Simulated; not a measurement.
## Ge under changes of volume

One of the cells (22.639 Å³/atom); the others are scaled copies at fixed shape and fractional positions:

```
CELL_PARAMETERS angstrom
0.00000 2.82891 2.82891
2.82891 0.00000 2.82891
2.82891 2.82891 0.00000
ATOMIC_POSITIONS crystal
Ge 0.75000 0.75000 0.75000
Ge 0.50000 0.50000 0.50000
```

- Program: an electronic-structure code
- Functional: r2SCAN
- Potentials or basis: all-electron LAPW, scalar-relativistic
- Cutoff: 316 eV (chosen from the basis error)
- Basis error allowed: 0.001 eV/atom
- k mesh: 8 × 8 × 8
- Occupations: fermi-dirac, width 0.05 eV
- Spin: no spin polarisation

```tsv
volume (Å³/atom)	energy over the lowest point (meV/atom)	pressure (GPa)	gap on the mesh (eV)
21.281	?	?	?
21.733	12.95	4.0	0.61
22.186	4.09	2.3	0.53
22.639	0.00	0.7	0.45
23.092	0.19	-0.7	0.26
23.545	4.12	-2.0	none
23.997	11.19	-3.0	none
```

**Question.** What does the run at 21.281 Å³/atom give?

**Answer.** Energy over the lowest point 27.12 meV/atom; pressure 6.0 GPa; gap on the mesh 0.68 eV.

Worked out: A Birch-Murnaghan fit of order 3 (a polynomial in V^(-2/3)) to the other rows has its minimum at 22.84 Å³/atom with B0 = V·E''(V) = 71 GPa and B' = 5.8. It gives 27.34 meV/atom at 21.281 Å³/atom, against the run's 27.12, and -dE/dV = 6.2 GPa, against 6.0.

Energies are extrapolated to zero smearing.

A mesh can miss the band edges. Spin-orbit coupling on Ge is left out.

A gap of «none» marks a metal or a gap under the smearing width.

Run times: 7 timed runs behind this (r2SCAN single point; inputs of 2 atoms) took 21 to 25 s of wall time each (median 22 s), on one thread of Intel Xeon at 2.5 GHz (Skylake/Cascade Lake). Launch command: `dft run input.yaml --threads 1 --pin off --max-ram 3072MiB --backend cpu --events-out ev --progress --plain --runs-dir out`. The hosts were shared, and the program was a development build.
